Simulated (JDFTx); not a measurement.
## AlAs under changes of volume

One of the cells (22.675 Å³/atom); the others are scaled copies at fixed shape and fractional positions:

```xyz
2
Lattice="0.0000 2.8304 2.8304 2.8304 0.0000 2.8304 2.8304 2.8304 0.0000" Properties=species:S:1:pos:R:3 pbc="T T T"
As    4.2456    4.2456    4.2456
Al    0.0000    0.0000    0.0000
```

| Quantity | Value |
| --- | --- |
| Program | JDFTx 1.7.0 (patched build) |
| Functional | PBE |
| Potentials or basis | PseudoDojo-SR-PBE-0.5-standard |
| Cutoff | 1143 eV |
| Density cutoff | 4572 eV |
| k mesh | 8 × 8 × 8 |
| Occupations | fermi-dirac, width 0.05 eV |
| Spin | no spin polarisation |

| volume (Å³/atom) | energy over the lowest point (meV/atom) | pressure (GPa) | gap on the mesh (eV) |
| --- | --- | --- | --- |
| 21.314 | 50.22 | 8.0 | 1.33 |
| 21.768 | ? | ? | ? |
| 22.221 | 15.87 | 4.2 | 1.40 |
| 22.675 | 6.29 | 2.6 | 1.44 |
| 23.128 | 1.15 | 1.1 | 1.47 |
| 23.582 | 0.00 | -0.3 | 1.50 |
| 24.035 | 2.46 | -1.5 | 1.53 |

**Question.** What does the run at 21.768 Å³/atom give?

**Answer.** Energy over the lowest point 30.34 meV/atom; pressure 6.0 GPa; gap on the mesh 1.37 eV.

Worked out: A Birch-Murnaghan fit of order 3 (a polynomial in V^(-2/3)) to the other rows has its minimum at 23.49 Å³/atom with B0 = V·E''(V) = 67 GPa and B' = 4.2. It gives 30.31 meV/atom at 21.768 Å³/atom, against the run's 30.34, and -dE/dV = 6.0 GPa, against 6.0. A straight line through the other rows of the gap, of slope 1.67 eV per unit of ln V, gives 1.37 eV, against the run's 1.37.

Energies are extrapolated to zero smearing.

Caveats: the empty levels aren't tightly converged.

A mesh can miss the band edges. Spin-orbit coupling on As is left out.

Timing: 7 timed runs behind this (PBE equation of state; inputs of 2 atoms) took 71 to 73 s of wall time each (median 73 s), on one thread of Arm Neoverse V2. Launch command: `jdftx -c 1 -i AlAs.in -o AlAs.out`. The hosts were shared, so the times are rough.
